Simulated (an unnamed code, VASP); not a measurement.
# Fe, level by level in two programs

```xyz
1
Lattice="0.0000 1.9417 1.9651 1.4984 0.0000 1.9651 1.4984 1.9417 0.0000" Properties=species:S:1:pos:R:3 pbc="T T T"
Fe    0.0000    0.0000    0.0000
```

Single points on this cell with VASP 6.6.1 and the unnamed code. Each row is one pair of runs. Alike in all rows: k mesh: 13 × 13 × 13; the unnamed code's potentials, cutoff: unnamed-code PAW, 420 eV.

```tsv
level	spin	smearing	VASP's potentials, cutoff	gap on the k mesh at the Fermi level (eV), VASP	gap on the k mesh at the Fermi level (eV), the unnamed code	pressure (GPa), VASP	pressure (GPa), the unnamed code	largest component of the traceless stress (GPa), VASP	largest component of the traceless stress (GPa), the unnamed code
PBEsol	collinear, typed start	fermi-dirac, width 0.05 eV	VASP PAW PBE potentials, release 64 (Fe), 520 eV	?	none	?	-10.4	?	5.21
PBE	off	fermi-dirac, width 0.05 eV	VASP PAW PBE potentials, release 64 (Fe), 520 eV	none	none	-19.9	-19.6	14.63	15.09
PBE	collinear, typed start	fermi-dirac, width 0.05 eV	VASP PAW PBE potentials, release 64 (Fe), 520 eV	none	none	-1.3	-1.1	5.12	5.32
LDA	collinear, typed start	gaussian, width 0.02 eV	VASP PAW LDA potentials, release 64 (Fe), 520 eV	none	none	-19.6	-18.7	5.78	5.60
```

Task: Fill in what VASP gave in row 1.

Result: gap on the k mesh at the Fermi level (eV): none; pressure (GPa): -10.3; largest component of the traceless stress (GPa): 5.05.

A gap of «none» marks a metal or a gap that the smearing closes.

Caveats: so large a pressure means that the cell lies far from this level's equilibrium, or that cutoff or potentials fall short (some rows); the run has no spin polarisation (some rows); the PAW data sets were made with another functional, which shifts forces and pressure a little (VASP); the PAW data sets come from PBE, with cores solved anew for the run's functional, which leaves a small shift of forces and pressure (unnamed code).

Wall times: PBE single point in the unnamed code (2 runs), 1.9 to 6.4 s each on 2 threads; LDA single point in the unnamed code, 9.8 s on one thread; PBEsol single point in the unnamed code, 19 s on one thread. They ran on various AMD EPYC, Arm Neoverse and Intel Xeon processors. The times give a sense of scale, and aren't a controlled comparison. The hosts were shared, and the unnamed code was a development build.
